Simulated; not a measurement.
**Electric field gradients in MoS2**

The cell is a Materials Project structure (computed, not necessarily an observed phase), its atoms then relaxed with PBE in this cell.

Space group P6_3/mmc (No. 194); a = 3.1854, c = 13.1784 Å, γ = 120.00°.

| site | Wyckoff | site symmetry | x | y | z |
| --- | --- | --- | --- | --- | --- |
| Mo | 2b | -6m2 | 0.0000 | 0.0000 | 0.2500 |
| S | 4f | 3m. | 0.3333 | 0.6667 | 0.3684 |

One atom of each set is listed.

Level of theory: DFT, PBE, plane waves and PAW, scalar-relativistic, collinear spin, 420 eV cutoff, Γ-centred 11×11×3 k-points, Fermi–Dirac smearing 0.02 eV. Start moments as typed (μB): 2 on each Mo, none on the rest.

C_Q = eQV_zz/h, which is 24.18 MHz for Q = 1 b and V_zz = 10²¹ V/m²; η = (V_xx − V_yy)/V_zz.

Mo-97: I = 5/2, Q = 255.0 mb; ³³S: I = 3/2, Q = -69.40 mb. Quadrupole moments are those of Pyykkö's year-2017 table.

```
site  atoms     first shell  V_zz (10²¹ V/m²)     η  C_Q (MHz)
  Mo      2   6 S at 2.41 Å             -7.65  0.00      -47.2
   S      4  3 Mo at 2.41 Å             -5.59  0.00       9.39
```

An axis of threefold or higher order runs through Mo and S, so V_zz lies along it and η is zero.

Without spin–orbit coupling (the program notes it for Mo) the gradients can shift by some per cent, and by up to a factor of two, as the program warns. The start moments die out, and the run ends without spin.

The run behind this (6 atoms in its input) took 8.4 s on 4 threads of Intel Xeon 6975P-C (Granite Rapids), with a peak memory of 0.62 GiB. The command was `dft run input.yaml --threads 4 --pin off --max-ram 8192MiB --backend cpu --events-out ev --progress --plain --runs-dir out`. The host was shared, and the program was a development build.
